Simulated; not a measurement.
**Bands of InTe**

```
In Te
1.0
     0.00000    2.88500    2.88500
     2.88500    0.00000    2.88500
     2.88500    2.88500    0.00000
In Te
1 1
Direct
  0.00000 0.00000 0.00000
  0.50000 0.50000 0.50000
```

Atom numbers follow the list: In1, Te2.

The geometry is COD entry 1537681, unchecked; take it as a test cell.

No spin–orbit coupling, which matters for the heavy atoms here.

Level of theory: DFT, PBEsol, all-electron LAPW, scalar-relativistic.

Settings: a Γ-centred 10×10×10 k mesh, Fermi–Dirac smearing of 0.03 eV, basis error target 0.5 meV/atom, no spin polarisation.

Points in fractions of the reciprocal vectors of this cell: Γ (0, 0, 0), X (0.5, 0, 0.5), U (0.625, 0.25, 0.625), K (0.375, 0.375, 0.75), L (0.5, 0.5, 0.5), W (0.5, 0.25, 0.75). The path joins them by straight lines in the order Γ–X–U–K–Γ–L–W–X; legs that retrace an earlier one aren't tabulated. Energies are in eV from the Fermi level.

Q: Is there a gap?

A: none: with an odd electron count and no spin polarisation the bands can't all be full, a metal in this set-up (spin order or a larger cell could open a gap).

Q: List the levels between -14 and 2.5 eV at the symmetry points.

A: 
Γ: -2.24 (×3), -1.46
X: -11.49, -6.98, -4.48, -4.43 (×2), 1.81
U: -11.63, -7.05, -6.42, -3.74, -1.87
K: -11.63, -7.05, -6.42, -3.74, -1.87
L: -12.67, -8.60, -1.82 (×2), 0.68, 1.41 (×2)
W: -11.53, -6.66, -5.93 (×2), 0.51, 2.45

Timing: the run behind this (2 atoms in its input) took 25 s on one thread of Arm Neoverse V2, with a peak memory of 0.39 GiB. Launch command: `dft run input.yaml --threads 1 --pin off --max-ram 3072MiB --backend cpu --events-out ev --progress --plain --runs-dir out`. The host was shared, and the program was a development build.
